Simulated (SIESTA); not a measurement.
The system is SrHI.

```
I Sr H
1.0
     4.37100    0.00000    0.00000
     0.00000    4.37100    0.00000
     0.00000    0.00000    8.45000
I Sr H
2 2 2
Cartesian
  2.1855 0.0000 2.5350
  0.0000 2.1855 5.9150
  2.1855 0.0000 6.7600
  0.0000 2.1855 1.6900
  2.1855 2.1855 0.0000
  0.0000 0.0000 0.0000
```

Base run:

```yaml
Program: SIESTA 5.4.2
Functional: PBEsol
Potentials_or_basis: PseudoDojo 0.4 standard (PBEsol files)
Basis: DZP (energy shift 0.003 Ry; two zetas on semicore shells; d shell added on Sr)
Grid_cutoff: 500 Ry
Energy_shift: 0.003 Ry
k_mesh: 6 × 6 × 3
Occupations: fermi-dirac, width 0.05 eV
Spin: no spin polarisation
```

Its results: band gap on the k mesh 2.16 eV, indirect (least direct gap 2.32 eV); pressure -0.3 GPa; largest force 1.798 eV/Å.

Question: The run is repeated on the same cell with these changes: functional from PBEsol to LDA; potentials or basis from PseudoDojo 0.4 standard (PBEsol files) to PseudoDojo 0.4 standard (LDA files). What comes out?

Answer: Band gap on the k mesh 2.12 eV, indirect (least direct gap 2.29 eV); pressure -1.6 GPa; largest force 1.758 eV/Å.

Caveats: spin-orbit coupling is left out, which moves the levels of the heavy elements; the mesh misses the band edges, which the band path finds closer together; the basis of atomic orbitals isn't converged, which shifts pressures, moduli and gaps; forces of over 1 eV/Å show positions far from the minimum, so gaps and moduli don't describe the material at rest.

Not every run made on this cell is shown here.

Wall time of the runs with 6 atoms in the input: LDA band structure, 61 s; PBEsol band structure, 66 s. They ran on one thread of Intel Xeon Platinum 8259CL (Skylake/Cascade Lake). Launch command: `siesta SrHI.fdf > SrHI.out 2>&1`. Each time covers all that its run computed. The hosts were shared, so the times are rough.
